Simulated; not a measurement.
**Notes on Lu$_{2}$Si$_{2}$O$_{7}$**

```
CELL_PARAMETERS angstrom
3.40340 4.44677 0.00000
3.40340 -4.44677 0.00000
0.98522 0.00000 -4.63906
ATOMIC_POSITIONS crystal
Lu 0.30718 0.69282 0.00000
Lu 0.69282 0.30718 0.00000
Si 0.21960 0.21960 0.58790
Si 0.78040 0.78040 0.41210
O 0.00000 0.00000 0.50000
O 0.38320 0.38320 0.28440
O 0.61680 0.61680 0.71560
O 0.38770 0.08570 0.78000
O 0.91430 0.61230 0.22000
O 0.61230 0.91430 0.22000
O 0.08570 0.38770 0.78000
```

The numbers come from plane-wave PAW DFT: PBE, no spin polarisation, 420 eV, 5×5×6 Γ-centred k points, fermi-dirac occupations (width 0.1 eV). Nothing was relaxed.

**Stress.** The pressure is 1.9 GPa (compression positive), so with the atoms held at these fractions the cell would first expand.
**Band edges.** Within 0.7 eV of the edges, the states project mainly on O p (87 %) below the gap and on Lu s (46 %), Lu d (20 %) and O s (16 %) above it.
**Electronic structure.** The gap is 4.68 eV, direct at the points sampled.
**Forces.** The largest is on O6 (and as large on other atoms): 0.32 eV/Å, components (0.16, 0.00, 0.27). It makes 180° with the line to a nearest neighbour, Si3 at 1.63 Å, pointing away from it.
**Formation energy.** -3.18 eV an atom against the elements' usual phases (free molecules for gases, crystals otherwise, with no correction for O₂ or N₂), so it is bound against them; other compounds may still compete. Relaxing would lower it.

Origin: a database entry at a rescaled volume.

The run behind this (11 atoms in its input) needed 37 s (wall time) on one thread (processor not recorded). The program was a development build.
